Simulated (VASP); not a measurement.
# MnS (F-43m) in VASP: settings compared

One crystal, MnS, is run at these levels: PBE+TS-HI+U, LDA; tasks: density of states, equation of state.

Program: VASP 6.6.1. These are calculated values, not measurements. Logs are shortened: lines on timing, memory, paths and dates and some standing lists are left out, and cuts for length are marked.

## Step 1: The crystal as given

It takes space group F-43m (No. 216, cubic). Conventional cell: a = 4.947 Å, b = 4.947 Å, c = 4.947 Å, α = 90.00°, β = 90.00°, γ = 90.00°. Mn (site symmetry -43m) has 4 S at 2.14 Å as nearest neighbours. S (site symmetry -43m) has 4 Mn at 2.14 Å as nearest neighbours.

The cell is a database's computed one.

## Step 2: Density of states, PBE+TS-HI+U, collinear spin, ferromagnetic start

The input, run.py:

```python
from ase.calculators.vasp import Vasp
from ase.dft.dos import DOS
from ase.io import read

atoms = read('POSCAR')
atoms.set_initial_magnetic_moments([4.0, 0.0])
calc = Vasp(
    directory='calc',
    xc='pbe',
    pp='PBE',
    setups='minimal',
    prec='Accurate',
    encut=500,
    ediff=1e-06,
    ismear=0,
    sigma=0.05,
    lreal=False,
    lasph=True,
    nelm=120,
    algo='Fast',
    isif=2,
    lwave=False,
    lcharg=False,
    ispin=2,
    lorbit=11,
    lmaxmix=4,
    ldautype=2,
    ldauprint=1,
    ivdw=21,
    ldau_luj={'Mn': {'L': 2, 'U': 4, 'J': 0}},
    kpts=[9, 9, 9],
    gamma=True,
    nbands=18,
)
atoms.calc = calc

print('energy (eV):', atoms.get_potential_energy())
print('free energy (eV):', atoms.get_potential_energy(force_consistent=True))
print('forces (eV/A):')
print(atoms.get_forces())
print('stress (eV/A^3, Voigt):', atoms.get_stress())
print('Fermi level (eV):', calc.get_fermi_level())
print('moment (muB):', atoms.get_magnetic_moment())
print('site moments (muB):', atoms.get_magnetic_moments())
dos = DOS(calc, width=0.05, window=(-10, 10), npts=201)
print('E - E_F (eV), DOS (1/eV)')
for e, g in zip(dos.get_energies(), dos.get_dos()):
    print(f'{e:8.3f} {g:10.4f}')
```

The input, POSCAR:

```
MnS
1.0
    0.0000000000      2.4734634191      2.4734634191
    2.4734634191      0.0000000000      2.4734634191
    2.4734634191      2.4734634191      0.0000000000
Mn S
1 1
Direct
    0.0000000000      0.0000000000      0.0000000000
    0.7500000000      0.7500000000      0.7500000000
```

Potentials or basis: VASP PAW PBE potentials, release 64 (Mn, S).

Run with:

```console
python run.py
```

What it wrote:

```text
energy (eV): -11.56101431
free energy (eV): -11.56180766
forces (eV/A):
[[-0.  0. -0.]
 [ 0. -0.  0.]]
stress (eV/A^3, Voigt): [-0.28494711 -0.28494711 -0.28494711 -0.         -0.          0.        ]
Fermi level (eV): 6.98366208
moment (muB): 4.331556
site moments (muB): [ 4.098 -0.015]
E - E_F (eV), DOS (1/eV)
 -10.000     0.0000
  -9.900     0.0000
  -9.800     0.0000
  -9.700     0.0000
  -9.600     0.0000
  -9.500     0.0000
  -9.400     0.0000
  -9.300     0.0000
  -9.200     0.0000
  -9.100     0.0000
  -9.000     0.0000
  -8.900     0.0000
  -8.800     0.0000
  -8.700     0.0000
  -8.600     0.0000
  -8.500     0.0000
  -8.400     0.0000
  -8.300     0.0000
  -8.200     0.0000
  -8.100     0.0484
  -8.000     0.1779
  -7.900     0.6381
  -7.800     0.1538
  -7.700     0.9522
  -7.600     1.2135
  -7.500     1.5246
  -7.400     2.4484
  -7.300     2.2601
  -7.200     0.5418
  -7.100     0.1134
  -7.000     0.3050
  -6.900     0.8148
  -6.800     3.5108
  -6.700     3.1740
  -6.600     2.3612
  -6.500     3.9416
  -6.400     2.9563
  -6.300     1.5975
  -6.200     2.2828
  -6.100     2.4253
  -6.000     2.3504
  -5.900     0.9027
  -5.800     1.3096
  -5.700     0.7197
  -5.600     0.2769
  -5.500     0.0044
  -5.400     0.2473
  -5.300     1.0731
  -5.200     0.6995
  -5.100     2.0310
  -5.000     4.0066
  -4.900     4.2717
  -4.800     3.0566
  -4.700     5.4131
  -4.600     4.3633
  -4.500     1.6436
  -4.400     0.5067
  -4.300     1.9022
  -4.200     2.2097
  -4.100     4.5089
  -4.000     5.1636
  -3.900     2.2146
  -3.800     0.6797
  -3.700     1.1075
  -3.600     0.7647
  -3.500     0.0741
  -3.400     0.5849
  -3.300     0.6961
  -3.200     0.1435
  -3.100     0.9887
  -3.000     0.2243
  -2.900     0.2537
  -2.800     1.3138
  -2.700     0.6724
  -2.600     0.7331
  -2.500     0.8811
  -2.400     0.2911
  -2.300     0.2782
  -2.200     0.5902
  -2.100     1.3048
  -2.000     0.6445
  -1.900     1.0067
  -1.800     0.4798
  -1.700     0.8160
  -1.600     1.2615
  -1.500     0.8377
  -1.400     0.3426
  -1.300     0.8688
  -1.200     0.3174
  -1.100     0.3749
  -1.000     0.7445
  -0.900     1.4332
  -0.800     0.3693
  -0.700     0.6622
  -0.600     1.1788
  -0.500     1.2462
  -0.400     1.2802
  -0.300     1.2649
  -0.200     0.1273
  -0.100     0.9302
   0.000     1.2698
   0.100     0.6163
   0.200     0.6459
   0.300     0.8501
   0.400     0.7017
   0.500     0.0899
   0.600     0.7895
   0.700     0.9295
   0.800     0.9898
   0.900     0.3035
   1.000     0.0137
   1.100     1.1996
   1.200     1.8942
   1.300     1.8486
   1.400     1.2730
   1.500     1.0591
   1.600     1.3100
   1.700     1.8716
   1.800     1.1124
   1.900     1.0242
   2.000     0.9784
   2.100     2.4340
   2.200     1.0039
   2.300     2.7321
   2.400     1.1058
   2.500     0.3676
   2.600     0.9514
   2.700     0.6832
   2.800     0.5500
   2.900     1.0688
   3.000     1.0958
   3.100     1.5180
   3.200     2.4059
   3.300     1.7900
   3.400     0.5705
   3.500     1.1741
   3.600     0.7974
   3.700     1.9043
   3.800     2.5969
   3.900     0.8796
   4.000     0.1811
   4.100     1.2343
   4.200     1.2271
   4.300     0.5601
   4.400     0.7645
   4.500     0.7049
   4.600     0.8081
   4.700     1.3223
   4.800     0.9754
   4.900     0.8846
   5.000     1.2105
   5.100     0.6959
   5.200     1.2753
   5.300     0.8580
   5.400     0.2441
   5.500     1.1996
   5.600     0.9958
   5.700     0.7464
   5.800     0.1053
   5.900     0.6971
   6.000     0.5523
   6.100     1.3955
   6.200     0.5873
   6.300     0.0958
   6.400     1.1170
   6.500     1.2528
   6.600     0.7520
   6.700     1.7073
   6.800     2.0457
   6.900     2.5559
   7.000     0.2709
   7.100     1.6577
   7.200     2.0378
   7.300     0.9617
   7.400     0.9282
   7.500     2.1324
   7.600     1.2938
   7.700     0.9319
   7.800     0.6681
   7.900     1.0579
   8.000     2.0966
   8.100     2.0654
   8.200     0.6859
   8.300     0.9860
   8.400     2.1754
   8.500     1.7344
   8.600     1.8283
   8.700     2.7275
   8.800     1.6828
   8.900     1.3599
   9.000     1.2008
   9.100     1.8556
   9.200     0.4742
   9.300     0.4609
   9.400     0.5714
   9.500     3.2192
   9.600     1.7260
   9.700     1.3568
   9.800     0.7915
   9.900     1.6444
  10.000     0.6883
```

It took 71 s on 1 thread of Intel Xeon Platinum 8559C (Emerald Rapids), shared host; peak memory 0.18 GiB.

Results:

* Free energy: -11.5618 eV
* Pressure: 45.7 GPa
* Band gap on the k mesh: none (metal or under the smearing width)
* Net moment: 4.33 μB per cell
* Site moments: Mn +4.10; S -0.01 μB
* Valence electrons inside the program's atomic spheres: Mn 5.99; S 3.94
* Hirshfeld charges: Mn +0.28; S -0.28 e
* Dispersion energy per atom: -0.401 eV

Levels at points of the mesh, in eV from the Fermi level:
Spin up:
| k point | band 7 | band 8 | band 9 | band 10 | band 11 | band 12 |
| --- | --- | --- | --- | --- | --- | --- |
| (0.00, 0.00, 0.00) | 1.36 | 1.36 | 1.36 | 3.04 | 6.78 | 6.78 |
Spin down:
```
           k point  band 1  band 2  band 3  band 4  band 5  band 6  band 7  band 8
(0.00, 0.00, 0.00)  -15.55   -4.17   -4.17   -4.17    1.87    1.87    3.48    5.19
```

States per cell in windows of 1 eV (zero at the Fermi level; states under -8 eV left out):
```csv
from (eV),up,down,Mn1_d_up,Mn1_d_down,S2_p_up,S2_p_down,Mn1_p_up,Mn1_p_down
-8.0,0.99,0.00,0.32,0.00,0.26,0.00,0.03,0.00
-7.0,1.78,0.72,0.94,0.04,0.43,0.27,0.04,0.03
-6.0,0.41,0.42,0.27,0.04,0.06,0.17,0.01,0.02
-5.0,1.82,1.09,1.57,0.16,0.03,0.50,0.01,0.06
-4.0,0.72,0.76,0.49,0.14,0.06,0.37,0.02,0.04
-3.0,0.61,0.00,0.32,0.00,0.10,0.00,0.04,0.00
-2.0,0.68,0.00,0.31,0.00,0.15,0.00,0.05,0.00
-1.0,0.64,0.32,0.25,0.16,0.19,0.01,0.05,0.01
0.0,0.30,0.40,0.12,0.23,0.10,0.01,0.02,0.01
1.0,0.04,1.15,0.02,0.80,0.02,0.02,0.00,0.01
2.0,0.00,1.27,0.00,0.96,0.00,0.02,0.00,0.02
3.0,0.07,1.36,0.01,1.00,0.00,0.07,0.00,0.05
4.0,0.35,0.46,0.05,0.30,0.02,0.04,0.03,0.02
5.0,0.68,0.23,0.08,0.09,0.04,0.03,0.04,0.01
6.0,0.63,0.55,0.07,0.15,0.05,0.02,0.05,0.02
7.0,0.74,0.41,0.06,0.11,0.06,0.03,0.10,0.02
```

Eigenvalues of the final occupation matrices:
```
    site  spin  trace               eigenvalues
site 1 d     1   4.56  0.90 0.90 0.90 0.92 0.92
site 1 d     2   0.60  0.04 0.04 0.17 0.17 0.17
```

Caveat: the pressure on the cell as given is tens of GPa; a cell with one magnetic atom can't hold antiferromagnetic order, which such compounds often take; pairwise dispersion overbinds metals, which lowers pressure and volume. The state reached can hang on the start; a lower one may exist.

## Step 3: Equation of state, LDA, collinear spin, ferromagnetic start, 13.87 Å³/atom (a relaxed cell with its volume scaled by 0.96)

The input, INCAR:

```
SYSTEM = MnS
PREC = Accurate ; ENCUT = 520
EDIFF = 1E-7 ; ISMEAR = -1
SIGMA = 0.05 ; LREAL = .False.
LASPH = .True. ; NELM = 100
ALGO = Normal ; ISIF = 2
LWAVE = .False. ; LCHARG = .False.
ISPIN = 2 ; MAGMOM = 4 0
LORBIT = 11 ; LMAXMIX = 4
GGA = CA
```

The input, KPOINTS:

```
regular mesh
0
Gamma
  8 8 8
  0 0 0
```

The input, POSCAR:

```
MnS                                     
1.0
    0.0000000000      2.4025852465      2.4025852465
    2.4025852465     -0.0000000000      2.4025852465
    2.4025852465      2.4025852465      0.0000000000
  Mn              S             
     1     1
Direct
     0.0000000000000000    0.0000000000000000    0.0000000000000000
     0.7500000000000000    0.7500000000000000    0.7500000000000000
```

Potentials or basis: VASP PAW LDA potentials, release 64 (Mn_pv, S).

Run with:

```console
cat potpaw_LDA.64/Mn_pv/POTCAR potpaw_LDA.64/S/POTCAR > POTCAR
mpirun -np 1 vasp_std > vasp.out
```

It took 46 s on 1 thread of Intel Xeon Platinum 8259CL at 2.50GHz (Skylake/Cascade Lake), shared host; peak memory 0.16 GiB.

Results (log left out):

- Free energy: -15.5807 eV
- Pressure: 7.2 GPa
- Band gap on the k mesh: none (metal or under the smearing width)
- Net moment: -0.01 μB per cell
- Valence electrons inside the program's atomic spheres: Mn 12.25; S 3.78

Caveat: the starting moments collapsed, and a magnetic state may lie lower; semilocal functionals often make such compounds metallic where correlation or magnetic order opens a gap, which also shifts bond lengths.

## Step 4: Equation of state, LDA, collinear spin, ferromagnetic start, 14.16 Å³/atom (a relaxed cell with its volume scaled by 0.98)

INCAR is that of step 3.

KPOINTS is that of step 3.

The input, POSCAR:

```
MnS                                     
1.0
    0.0000000000      2.4191553235      2.4191553235
    2.4191553235     -0.0000000000      2.4191553235
    2.4191553235      2.4191553235      0.0000000000
  Mn              S             
     1     1
Direct
     0.0000000000000000    0.0000000000000000    0.0000000000000000
     0.7500000000000000    0.7500000000000000    0.7500000000000000
```

Run with:

```console
cat potpaw_LDA.64/Mn_pv/POTCAR potpaw_LDA.64/S/POTCAR > POTCAR
mpirun -np 1 vasp_std > vasp.out
```

It took 38 s on 1 thread of Intel Xeon Platinum 8259CL at 2.50GHz (Skylake/Cascade Lake), shared host; peak memory 0.16 GiB.

Results (log left out):

| Quantity | Value |
| --- | --- |
| Free energy | -15.5999 eV |
| Pressure | 3.4 GPa |
| Band gap on the k mesh | none (metal or under the smearing width) |
| Net moment | 0.03 μB per cell |
| Site moments | Mn +0.03; S -0.00 μB |
| Valence electrons inside the program's atomic spheres | Mn 12.20; S 3.76 |

Caveat: the starting moments collapsed, and a magnetic state may lie lower; semilocal functionals often make such compounds metallic where correlation or magnetic order opens a gap, which also shifts bond lengths.

## Step 5: Equation of state, LDA, collinear spin, ferromagnetic start, 14.45 Å³/atom

INCAR is that of step 4.

KPOINTS is that of step 4.

The input, POSCAR:

```
MnS                                     
1.0
    0.0000000000      2.4355014635      2.4355014635
    2.4355014635     -0.0000000000      2.4355014635
    2.4355014635      2.4355014635      0.0000000000
  Mn              S             
     1     1
Direct
     0.0000000000000000    0.0000000000000000    0.0000000000000000
     0.7500000000000000    0.7500000000000000    0.7500000000000000
```

Run with:

```console
cat potpaw_LDA.64/Mn_pv/POTCAR potpaw_LDA.64/S/POTCAR > POTCAR
mpirun -np 1 vasp_std > vasp.out
```

It took 47 s on 1 thread of Intel Xeon Platinum 8259CL at 2.50GHz (Skylake/Cascade Lake), shared host; peak memory 0.16 GiB.

The run converged. Its results:

| Property | Result |
| --- | --- |
| Free energy | -15.6060 eV |
| Pressure | -0.1 GPa |
| Band gap on the k mesh | none (metal or under the smearing width) |
| Net moment | 0.14 μB per cell |
| Site moments | Mn +0.13; S -0.00 μB |
| Valence electrons inside the program's atomic spheres | Mn 12.15; S 3.75 |

Caveat: the moment fell far below its start of 4 μB, so a state of higher moment may lie lower in energy; semilocal functionals often make such compounds metallic where correlation or magnetic order opens a gap, which also shifts bond lengths.

## Step 6: Equation of state, LDA, collinear spin, ferromagnetic start, 14.74 Å³/atom (a relaxed cell with its volume scaled by 1.02)

INCAR is that of step 5.

KPOINTS is that of step 5.

The input, POSCAR:

```
MnS                                     
1.0
    0.0000000000      2.4516310823      2.4516310823
    2.4516310823     -0.0000000000      2.4516310823
    2.4516310823      2.4516310823      0.0000000000
  Mn              S             
     1     1
Direct
     0.0000000000000000    0.0000000000000000    0.0000000000000000
     0.7500000000000000    0.7500000000000000    0.7500000000000000
```

Potentials or basis: VASP PAW LDA potentials, release 64 (Mn_pv, S).

Run with:

```console
cat potpaw_LDA.64/Mn_pv/POTCAR potpaw_LDA.64/S/POTCAR > POTCAR
mpirun -np 1 vasp_std > vasp.out
```

Wall time 42 s (1 thread of Intel Xeon Platinum 8259CL at 2.50GHz (Skylake/Cascade Lake), shared host); peak memory 0.16 GiB.

Results (log left out):

```yaml
Free_energy: -15.6005 eV
Pressure: -3.1 GPa
Band_gap_on_the_k_mesh: none (metal or under the smearing width)
Net_moment: 0.17 μB per cell
Site_moments: Mn +0.17; S -0.00 μB
Valence_electrons_inside_the_program's_atomic_spheres: Mn 12.11; S 3.74
```

Caveat: the moment fell far below its start of 4 μB, so a state of higher moment may lie lower in energy; semilocal functionals often make such compounds metallic where correlation or magnetic order opens a gap, which also shifts bond lengths.

## Step 7: Equation of state, LDA, collinear spin, ferromagnetic start, 15.02 Å³/atom (a relaxed cell with its volume scaled by 1.04)

INCAR is that of step 6.

KPOINTS is that of step 6.

The input, POSCAR:

```
MnS                                     
1.0
    0.0000000000      2.4675512107      2.4675512107
    2.4675512107     -0.0000000000      2.4675512107
    2.4675512107      2.4675512107      0.0000000000
  Mn              S             
     1     1
Direct
     0.0000000000000000    0.0000000000000000    0.0000000000000000
     0.7500000000000000    0.7500000000000000    0.7500000000000000
```

Run with:

```console
cat potpaw_LDA.64/Mn_pv/POTCAR potpaw_LDA.64/S/POTCAR > POTCAR
mpirun -np 1 vasp_std > vasp.out
```

Run time: 52 s. Hardware: 1 thread of Intel Xeon Platinum 8259CL at 2.50GHz (Skylake/Cascade Lake), shared host; peak memory 0.16 GiB.

It converged, with:

* Free energy: -15.5844 eV
* Pressure: -5.9 GPa
* Band gap on the k mesh: none (metal or under the smearing width)
* Net moment: 0.20 μB per cell
* Site moments: Mn +0.19; S -0.00 μB
* Valence electrons inside the program's atomic spheres: Mn 12.07; S 3.73

Caveat: the moment fell far below its start of 4 μB, so a state of higher moment may lie lower in energy; semilocal functionals often make such compounds metallic where correlation or magnetic order opens a gap, which also shifts bond lengths.

## Step 8: Equation of state, LDA, collinear spin, ferromagnetic start

This run uses another cell than the first one, of 14.45 Å³/atom, 0.955 times its volume.

This step only gathers the single runs of the series.

Results:

* Equilibrium volume: 14.45 Å³/atom
* Bulk modulus: 162 GPa
* Pressure derivative of the bulk modulus: 4.5 (rough: it moves with the points fitted)

Energy against volume, from the lowest point:
| volume (Å³/atom) | energy (meV/atom) |
| --- | --- |
| 13.869 | 12.68 |
| 14.158 | 3.07 |
| 14.447 | 0.00 |
| 14.736 | 2.79 |
| 15.024 | 10.83 |

## Step 9: The reference run

An earlier run on the cell as given: functional PBE; potentials or basis VASP PAW PBE potentials, release 64 (Mn_pv, S); cutoff 520 eV; k mesh 9 × 9 × 9; occupations fermi-dirac, width 0.05 eV; collinear spin, ferromagnetic start; starting moments [4.0, 0.0] μB.

- Pressure: 3.1 GPa
- Band gap on the k mesh: none (metal or under the smearing width)
- Net moment: -0.22 μB per cell
- Site moments: Mn -0.21; S +0.01 μB
- Valence electrons inside the program's atomic spheres: Mn 12.03; S 3.75

## Step 10: Overview

| task | level | potentials or basis | U | cell | k mesh | cutoff (eV) | smearing | ladder | gap on the mesh (eV) | pressure (GPa) | moment (μB) |
| --- | --- | --- | --- | --- | --- | --- | --- | --- | --- | --- | --- |
| density of states | PBE+TS-HI+U | VASP PAW PBE potentials, release 64 (Mn, S) | Mn d U = 4 eV | F-43m, 15.13 Å³/atom | 9 × 9 × 9 | 500 | gaussian 0.05 eV | - | none | 45.7 | 4.33 |
| equation of state | LDA | VASP PAW LDA potentials, release 64 (Mn_pv, S) | - | F-43m, 14.45 Å³/atom | 8 × 8 × 8 | 520 | fermi-dirac 0.05 eV | gaps | - | - | - |
| single point | PBE | VASP PAW PBE potentials, release 64 (Mn_pv, S) | - | F-43m, 15.13 Å³/atom | 9 × 9 × 9 | 520 | fermi-dirac 0.05 eV | - | none | 3.1 | 0.22 |

Alike in all rows: spin collinear, ferromagnetic start.

Caveats: the pressure on the cell as given is tens of GPa (some runs); a cell with one magnetic atom can't hold antiferromagnetic order, which such compounds often take (some runs); pairwise dispersion overbinds metals, which lowers pressure and volume (some runs); the moment fell far below its start of 4 μB, so a state of higher moment may lie lower in energy (some runs); semilocal functionals often make such compounds metallic where correlation or magnetic order opens a gap, which also shifts bond lengths (some runs).

Absolute energies hang on the potentials; compare differences alone.
